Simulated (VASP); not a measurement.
Set up this calculation in VASP 6.6.1, as the native input.

```
Task                   : relaxation of cell and atoms
Functional             : r2SCAN
Dispersion             : rVV10
Potentials or basis    : VASP PAW PBE potentials, release 64 (Os, Hf_pv)
Cutoff                 : 600 eV
k mesh                 : 8 × 8 × 8
Occupations            : methfessel-paxton, width 0.1 eV
Spin                   : no spin polarisation
Further INCAR settings : ALGO = Normal; EDIFF = 1e-06; IBRION = 2; EDIFFG = -0.01; NSW = 40; ISIF = 3
```

The structure of HfOs lies in POSCAR:

```
HfOs
1.0
    3.2390000000      0.0000000000      0.0000000000
    0.0000000000      3.2390000000      0.0000000000
    0.0000000000      0.0000000000      3.2390000000
Os Hf
1 1
Direct
    0.5000000000      0.5000000000      0.5000000000
    0.0000000000      0.0000000000      0.0000000000
```

One way to write it, as run:

INCAR

```
ALGO     = Normal         # electronic algorithm
BPARAM   = 11.95        
CPARAM   = 0.0093       
EDIFF    = 1E-6           # SCF threshold, eV
EDIFFG   = -0.01          # ionic threshold
ENCUT    = 600            # plane-wave cutoff, eV
IBRION   = 2              # ionic algorithm
ISIF     = 3              # what is computed and relaxed
ISMEAR   = 1              # smearing method
IVDW_NL  = 2            
LASPH    = True           # aspherical terms in the spheres
LCHARG   = False          # write CHGCAR
LMIXTAU  = True         
LREAL    = False          # projectors in reciprocal space
LUSE_VDW = True         
LWAVE    = False          # write WAVECAR
METAGGA  = R2SCAN         # meta-GGA
NELM     = 100            # most SCF steps
NSW      = 40             # ionic steps
PREC     = Accurate       # precision mode
SIGMA    = 0.1            # smearing width, eV
```

KPOINTS

```
k-points
0
Gamma
  8 8 8
```

Potentials or basis: VASP PAW PBE potentials, release 64 (Os, Hf_pv).

The run is started by

```console
$ cat potpaw_PBE.64/Os/POTCAR potpaw_PBE.64/Hf_pv/POTCAR > POTCAR
$ mpirun -np 1 vasp_std > vasp.out
```

Results of the run:

* Relaxed volume: 16.90 Å³/atom
* Relaxed cell: a = 3.233 Å, b = 3.233 Å, c = 3.233 Å, α = 90.00°, β = 90.00°, γ = 90.00°
* Space group after relaxing (to 0.05 Å): Pm-3m (No. 221)
* Energy gained by relaxing: 0.4 meV/atom
* Ionic steps: 3
* Pressure after relaxing: 0.0 GPa
* Band gap on the k mesh: none (metal or under the smearing width)

Caveat: the PAW data sets were made with another functional, which shifts forces and pressure a little; pairwise dispersion overbinds metals, which lowers pressure and volume.

Wall time 3 min on 1 thread of Intel(R) Xeon(R) Platinum 8488C (Sapphire Rapids), with other jobs on the host, peak memory 0.28 GiB.
